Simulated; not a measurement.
# Property card for Be5Au

All numbers below come from DFT PBEsol, scalar-relativistic, plane waves, PAW.

Plane waves to 420 eV, a k mesh through Γ of 10×10×10 on the computed 6-atom cell and Gaussian smearing (0.10 eV); no spin polarisation.

The structure is relaxed at this level of theory with its symmetry kept. Whether it is the stable form of this composition wasn't checked.

```yaml
crystal:
  lattice:
    - [0.00000, 3.03608, 3.03608]
    - [3.03608, 0.00000, 3.03608]
    - [3.03608, 3.03608, 0.00000]
  atoms:
    - { symbol: Be, position: [0.62475, 0.62475, 0.62475] }
    - { symbol: Be, position: [0.12575, 0.62475, 0.62475] }
    - { symbol: Be, position: [0.62475, 0.62475, 0.12575] }
    - { symbol: Be, position: [0.62475, 0.12575, 0.62475] }
    - { symbol: Be, position: [0.25000, 0.25000, 0.25000] }
    - { symbol: Au, position: [0.00000, 0.00000, 0.00000] }
```

| Property | Result |
| --- | --- |
| Space group | F-43m (No. 216) |
| Volume per atom | 9.33 Å³ |
| Formation energy from the elements' standard states (uncorrected) | -0.117 eV/atom |
| Kohn–Sham band gap | none (metal) |
| Density of states at the Fermi level | 1.02 states/eV per cell |
| Bulk modulus | 146 GPa |
| Its pressure derivative | 3.9 |

Spin-orbit coupling is left out, which matters for the bands of heavy elements.

Time and hardware: 11 of the runs behind this needed 0.79 s to 2.2 min of wall time each (median 11 s), on 1 to 4 threads of Arm Neoverse V1 or Arm Neoverse V2 (where recorded). Some hosts were shared with other jobs. The program was a development build.
